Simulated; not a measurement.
Single points with r2SCAN, PAW, spin-restricted, at the geometries given.

Task: Which of them gave these results: no gap, pressure -3.0 GPa, largest force 0.63 eV/Å, largest positive Bader charge +1.68 e?
A.
RbNbO3 (500 eV, 7×6×6 mesh on the cell that ran, as a rule the primitive one, fermi-dirac 0.0283 eV)
```
Rb Nb O
1.0
    -3.98590    0.00000    0.00000
     0.00000   -2.90705    2.92784
     0.00000    2.90705    2.92784
Rb Nb O
1 1 3
Cartesian
  0.0000 0.0000 0.0000
  -1.9929 0.0000 3.0485
  0.0000 0.0000 2.7194
  -1.9929 -1.3739 4.2565
  -1.9929 1.3739 4.2565
```
B.
CaGa (500 eV, 4×4×5 mesh on the cell that ran, as a rule the primitive one, fermi-dirac 0.1 eV)
```
CELL_PARAMETERS angstrom
4.59199 -0.05145 -0.04283
2.35648 -5.42492 0.01534
0.03750 0.02738 -4.07851
ATOMIC_POSITIONS crystal
Ga 0.34336 0.21070 0.78878
Ga 0.52212 0.87717 0.23918
Ca 0.12711 0.74101 0.72263
Ca 0.83189 0.29897 0.30107
```
C.
TaSnS2 (500 eV, 12×12×2 mesh on the cell that ran, as a rule the primitive one, fermi-dirac 0.1 eV)
```cif
data_structure
_symmetry_space_group_name_H-M 'P6_3/mmc'
_symmetry_Int_Tables_number 194
_cell_length_a 3.3441
_cell_length_b 3.3441
_cell_length_c 17.6435
_cell_angle_alpha 90.000
_cell_angle_beta 90.000
_cell_angle_gamma 120.000
_cell_volume 170.88
loop_
_atom_site_label
_atom_site_type_symbol
_atom_site_symmetry_multiplicity
_atom_site_Wyckoff_symbol
_atom_site_fract_x
_atom_site_fract_y
_atom_site_fract_z
_atom_site_occupancy
Ta1 Ta 2 d 0.33333 0.66667 0.75000 1
S1 S 4 e 0.00000 0.00000 0.66000 1
Sn1 Sn 2 a 0.00000 0.00000 0.50000 1
```

Result: C. The others gave CaGa: no gap, 2.2 GPa; RbNbO3: gap 2.88 eV, 3.0 GPa.

Origins: CaGa, a known structure type with other elements, at an estimated volume; TaSnS2, a database entry at a rescaled volume; RbNbO3, a database entry at a rescaled volume. Caveats for one or more cells: the k mesh is coarse if the cell is a metal; many states at the Fermi level without spin polarisation, so a magnetic state may lie lower.

Cost: 3 timed runs behind this (inputs of 4 to 8 atoms) needed 59 s to 2 min of wall time each, on one thread (processor not recorded). The program was a development build.
